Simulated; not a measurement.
Bi2Te2S (Tetradymite):

```
Bi Te S
1.0
     2.16272    1.24864   10.02359
    -2.16272    1.24864   10.02359
     0.00000   -2.49729   10.02359
Bi Te S
2 2 1
Cartesian
  0.0000 0.0000 11.7877
  0.0000 0.0000 18.2830
  0.0000 0.0000 23.6958
  0.0000 0.0000 6.3750
  0.0000 0.0000 0.0000
```

Base run:

* Program: an electronic-structure code
* Functional: HSE06
* Potentials or basis: built-in PAW
* Cutoff: 420 eV (not typed: the program's choice for these potentials)
* k mesh: 6 × 6 × 6
* Occupations: fermi-dirac, width 0.05 eV
* Spin: no spin polarisation

Its results: band gap on the k mesh 0.59 eV, direct; pressure -3.3 GPa; largest force 1.073 eV/Å.

Task: The run is repeated on the same cell with these changes: functional from HSE06 to PBE0. What comes out?

Result: Band gap on the k mesh 1.08 eV, direct; pressure -3.3 GPa; largest force 1.132 eV/Å.

Caveats: spin-orbit coupling is left out, which as a rule narrows the gap of such compounds by several tenths of an eV; the PAW data sets come from PBE, with cores solved anew for the run's functional, which leaves a small shift of forces and pressure; forces of over 1 eV/Å show positions far from the minimum, so gaps and moduli don't describe the material at rest; the thresholds are loose for stress.

Wall times with 5 atoms in the input: PBE0 single point, 2.7 min; HSE06 band structure, 6.8 min. They ran on one NVIDIA H100 GPU, with 2 threads of AMD EPYC 7R13 (Zen 3). Each time covers all that its run computed. The hosts were shared, and the program was a development build.
